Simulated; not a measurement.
Polymorphs of TiI3

Level of theory: DFT PBE, scalar-relativistic, plane waves, PAW. All cells share a 420 eV cutoff and Γ-centred k meshes spaced at most 0.3 Å⁻¹ (0.19 for metals, 2π included).

These are static lattice energies at zero pressure. Larger cells and other orderings weren't all tried, so the list isn't exhaustive. The k mesh leaves about 4 meV/atom of noise in metals. Weakly bound directions are ill-defined at this level, which has no dispersion term (TiI3 Pmmn, TiI3 P6_3/mcm). Spin–orbit coupling is left out. Magnetic atoms first started from parallel or listed moments, and other orders weren't tried. A dash marks a run without spin. The functional can misorder magnetic and non-magnetic phases.

```tsv
#	started from	space group	atoms	V (Å³/atom)	ΔE (meV/atom)	gap on mesh (eV)	net m per atom / largest site m (μB)
1	database cell	Pmmn (No. 59)	16	44.9	0	0.19	-
2	database cell	P6_3/mcm (No. 193)	8	43.7	6	0.00	0.12 / 0.41
3	Cu3Au (L1_2) type	Pm-3m (No. 221)	4	32.9	1286	0.00	0.36 / 1.93
```

The lowest structure: Space group Pmmn (No. 59), orthorhombic, a = 6.489 Å, b = 13.746 Å, c = 8.049 Å. Ti has 6 I at 2.74–2.86 Å, 1 Ti at 2.89 Å and 1 Ti at 3.60 Å; I on Wyckoff site a (2 atoms of the primitive cell) is coordinated by 2 Ti at 2.74 Å; I on Wyckoff site e (4 atoms of the primitive cell) has 2 Ti at 2.86 Å; around I on Wyckoff site b (2 atoms of the primitive cell) lie 2 Ti at 2.86 Å; I on Wyckoff site e (4 atoms of the primitive cell) has 2 Ti at 2.74 Å. Its energy against the elements is -0.796 eV/atom. Energies over the elements count from the lowest elemental structures computed at the same level, with no empirical corrections.

```
Ti I
1.0
     6.48892    0.00000    0.00000
     0.00000   13.74637    0.00000
     0.00000    0.00000    8.04872
Ti I
4 12
Direct
  0.22248 0.00000 0.75097
  0.72247 0.50000 0.24902
  0.27753 0.50000 0.24902
  0.77753 0.00000 0.75097
  0.00000 0.00000 0.04066
  0.50000 0.50000 0.95934
  0.00000 0.36001 0.11140
  0.50000 0.13999 0.88860
  0.50000 0.86001 0.88860
  0.00000 0.63999 0.11140
  0.00000 0.50000 0.52547
  0.50000 0.00000 0.47453
  0.00000 0.85301 0.60577
  0.50000 0.64699 0.39423
  0.50000 0.35301 0.39423
  0.00000 0.14699 0.60577
```

The second: Space group P6_3/mcm (No. 193), hexagonal, a = 7.871 Å, c = 6.512 Å. Ti is coordinated by 6 I at 2.80 Å and 2 Ti at 3.26 Å; I has 2 Ti at 2.80 Å.

Cost: 8 of the runs behind this (inputs of 2 to 16 atoms) took 5.6 s to 4.9 min of wall time each (median 1.7 min), on 1 to 4 threads of various Arm Neoverse and Intel Xeon processors (where recorded). Launch command of the longest: `dft run input.yaml --threads 4 --pin off --max-ram 10240MiB --backend cpu --events-out ev --progress --plain --runs-dir out`. Some hosts were shared with other jobs. The program was a development build.
